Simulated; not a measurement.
SiO2 (Cristobalite):

```
Si O
1.0
     4.98200    0.00000    0.00000
     0.00000    4.98200    0.00000
     0.00000    0.00000    6.96300
Si O
4 8
Cartesian
  3.9805 1.0015 5.2222
  3.4925 3.4925 3.4815
  1.0015 3.9805 1.7408
  1.4895 1.4895 0.0000
  0.5155 1.1951 5.7227
  1.2959 3.0065 0.5004
  4.4665 3.7869 2.2412
  3.6861 1.9755 3.9819
  3.0065 1.2959 6.4626
  3.7869 4.4665 4.7218
  1.9755 3.6861 2.9811
  1.1951 0.5155 1.2403
```

| Property | Result |
| --- | --- |
| Program | unnamed code |
| Task | relaxation of cell and atoms |
| Functional | revPBE |
| Potentials or basis | built-in PAW |
| Cutoff | 420 eV (not typed: the program's choice for these potentials) |
| k mesh | 6 × 6 × 4 |
| Occupations | fermi-dirac, width 0.05 eV |
| Spin | no spin polarisation |

At the start: volume 14.40 Å³/atom.

Problem. How do energy, volume and symmetry change on relaxing?

Solution. It ends after 10 steps and the volume is 15.77 Å³/atom (+9.5 %); space group P4_12_12 (No. 92, to 0.05 Å).

The path:
```tsv
step	energy change (eV)	largest force (eV/Å)	volume (Å³)
1	0.0000	0.5080	172.82
2	-0.1494	0.2450	177.69
3	-0.1946	0.0236	183.07
4	-0.1939	0.0058	183.74
5	-0.1917	0.0105	184.67
6	-0.2431	0.0103	184.67
7	-0.2407	0.0044	187.55
8	-0.2372	0.0369	188.86
9	-0.2361	0.0014	189.26
10	-0.2510	0.0014	189.26
```

Final structure:
```
CELL_PARAMETERS angstrom
5.13404 0.00000 0.00000
0.00000 5.13404 0.00000
0.00000 0.00000 7.18012
ATOMIC_POSITIONS crystal
Si 0.78990 0.21010 0.75000
Si 0.71010 0.71010 0.50000
Si 0.21010 0.78990 0.25000
Si 0.28990 0.28990 0.00000
O 0.08567 0.24254 0.82951
O 0.25746 0.58567 0.07951
O 0.91433 0.75746 0.32951
O 0.74254 0.41433 0.57951
O 0.58567 0.25746 0.92049
O 0.75746 0.91433 0.67049
O 0.41433 0.74254 0.42049
O 0.24254 0.08567 0.17049
```

Caveat: the plane-wave basis is chosen anew once the cell has moved, so the energies of steps on either side of that aren't comparable; the pressure holds a Pulay correction of +0.4 GPa for the finite cutoff; the PAW data sets come from PBE, with cores solved anew for the run's functional, which leaves a small shift of forces and pressure.

Run time: the revPBE cell relaxation behind this (12 atoms in its input) took 56 s (wall time) on 4 threads of Arm Neoverse V2, with a peak memory of 0.57 GiB. The command was `dft run input.yaml --threads 4 --pin off --max-ram 11264MiB --backend cpu --events-out ev --progress --plain --runs-dir out`. The host was shared with other jobs. The program was a development build.
